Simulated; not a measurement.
The system is Nb2O5.

```
CELL_PARAMETERS angstrom
3.09110 -2.62631 0.00000
3.09110 2.62631 0.00000
-2.80016 0.00000 5.13074
ATOMIC_POSITIONS crystal
Nb 0.15030 0.22909 0.29506
Nb 0.77091 0.84970 0.70494
O 0.36268 0.79107 0.35373
O 0.76211 0.88408 0.03605
O 0.11592 0.23789 0.96395
O 0.20893 0.63732 0.64627
O 0.71714 0.28286 0.50000
```

The cell comes from a database or a generator and needn't be the stable form of this composition.

```yaml
Program: an electronic-structure code
Task: relaxation of cell and atoms
Functional: BLYP
Dispersion: D3(BJ)
Potentials_or_basis: built-in PAW
Cutoff: "420 eV (not typed: the program's choice for these potentials)"
k_mesh: 7 × 7 × 5
Occupations: fermi-dirac, width 0.05 eV
Spin: no spin polarisation
```

At the start: volume 11.90 Å³/atom.

Q: How do energy, volume and symmetry change on relaxing?

A: It ends after 16 steps and the volume is 11.24 Å³/atom (-5.5 %); space group C2 (No. 5, to 0.05 Å).

The path:
| step | energy change (eV) | largest force (eV/Å) | volume (Å³) |
| --- | --- | --- | --- |
| 1 | 0.0000 | 0.3920 | 83.30 |
| 2 | -0.0649 | 0.2227 | 79.72 |
| 3 | -0.0708 | 0.1727 | 80.11 |
| 4 | -0.0736 | 0.0833 | 80.04 |
| 5 | -0.0787 | 0.0361 | 79.58 |
| 6 | -0.0812 | 0.0456 | 79.20 |
| 7 | -0.0815 | 0.0721 | 79.17 |
| 8 | -0.0814 | 0.0173 | 79.25 |
| 9 | -0.0814 | 0.0030 | 79.24 |
| 10 | -0.0648 | 0.0037 | 79.24 |
| 11 | -0.0686 | 0.0197 | 78.71 |
| 12 | -0.0684 | 0.0047 | 78.76 |
| 13 | -0.0684 | 0.0018 | 78.75 |
| 14 | -0.0658 | 0.0017 | 78.75 |
| 15 | -0.0661 | 0.0010 | 78.70 |
| 16 | -0.0657 | 0.0010 | 78.70 |

Final structure:
```
CELL_PARAMETERS angstrom
3.00314 -2.55446 0.03525
3.00314 2.55446 0.03525
-2.66197 0.00000 5.09809
ATOMIC_POSITIONS crystal
Nb 0.14809 0.23261 0.29164
Nb 0.76739 0.85191 0.70836
O 0.36530 0.78227 0.34776
O 0.75496 0.88958 0.04142
O 0.11042 0.24504 0.95858
O 0.21773 0.63470 0.65224
O 0.72412 0.27588 0.50000
```

Caveat: the plane-wave basis is chosen anew once the cell has moved, so the energies of steps on either side of that aren't comparable; the pressure holds a Pulay correction of +0.9 GPa for the finite cutoff; the PAW data sets come from PBE, with cores solved anew for the run's functional, which leaves a small shift of forces and pressure.

Time and hardware: the BLYP+D3(BJ) cell relaxation behind this (7 atoms in its input) needed 3 min on 4 threads of AMD EPYC 7571, with a peak memory of 0.58 GiB. Launch command: `dft run input.yaml --threads 4 --pin off --max-ram 11264MiB --backend cpu --events-out ev --progress --plain --runs-dir out`. The host was shared with other jobs. The program was a development build.
